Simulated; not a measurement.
Hf: the effect of target pressure

The system is Hf.

```
CELL_PARAMETERS angstrom
-1.80500 1.80500 1.80500
1.80500 -1.80500 1.80500
1.80500 1.80500 -1.80500
ATOMIC_POSITIONS crystal
Hf 0.00000 0.00000 0.00000
```

This isn't the form of Hf at room conditions, which is hcp.

Alike in all runs:

```yaml
Program: an electronic-structure code
Task: relaxation of cell and atoms
Functional: LDA
Potentials_or_basis: all-electron LAPW, scalar-relativistic
Basis_error_allowed: 0.001 eV/atom
k_mesh: 10 × 10 × 10
Occupations: fermi-dirac, width 0.05 eV
Spin: no spin polarisation
```

Each run relaxes the cell or the atoms first.

```csv
target pressure,target pressure,relaxed volume (Å³/atom)
0 GPa,-,20.43
2 GPa,2 GPa,20.07
5 GPa,5 GPa,19.56
10 GPa,10 GPa,?
20 GPa,20 GPa,17.66
30 GPa,30 GPa,16.75
```

Task: What does the run with target pressure 10 GPa give?

Result: Relaxed volume 18.80 Å³/atom.

Worked out: In Murnaghan's law V^(-B') rises as a straight line in P. The other rows fit best with B' = 3.3, V0 = 20.43 Å³/atom and B0 = 107 GPa, which gives 18.83 Å³/atom at 10 GPa, against the run's 18.80.

Caveats: the volume moved by over 15 % (some runs).

Run times: 6 timed runs behind this (LDA cell relaxation) needed 16 to 22 s of wall time each (median 18 s), on one thread of Arm Neoverse V2. Launch command: `dft run input.yaml --threads 1 --pin off --max-ram 3072MiB --backend cpu --events-out ev --progress --plain --runs-dir out`. The hosts were shared, and the program was a development build.
